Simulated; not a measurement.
## YSb: the effect of functional

The system is YSb.

```xyz
2
Lattice="0.0000 3.0742 3.0742 3.0742 0.0000 3.0742 3.0742 3.0742 0.0000" Properties=species:S:1:pos:R:3 pbc="T T T"
Sb    0.0000    0.0000    0.0000
Y     3.0742    3.0742    3.0742
```

The cell isn't the ideal one: volume scaled by 0.98.

Alike in all runs:

| Item | Value |
| --- | --- |
| Program | unnamed code |
| Task | single point |
| Potentials or basis | built-in PAW |
| k mesh | 8 × 8 × 8 |
| Occupations | fermi-dirac, width 0.05 eV |
| Spin | no spin polarisation |

Task: One run gave: pressure -2.7 GPa. Which functional did it use?
A. LDA
B. r2SCAN
C. PBEsol

Result: A.

```csv
functional,cutoff,pressure (GPa)
LDA,420 eV (not typed: the program's choice for these potentials),-2.7
PBEsol,420 eV (not typed: the program's choice for these potentials),-0.9
r2SCAN,500 eV (not typed: the program's choice for these potentials),2.0
```

Caveats: the PAW data sets come from PBE, with cores solved anew for the run's functional, which leaves a small shift of forces and pressure.

Time and hardware: 3 timed runs behind this (inputs of 2 atoms) took 0.57 to 3.5 s of wall time each, on 1 to 2 threads of Intel Xeon 6975P-C (Granite Rapids) or Intel Xeon at 2.3 GHz. The hosts were shared, and the program was a development build.
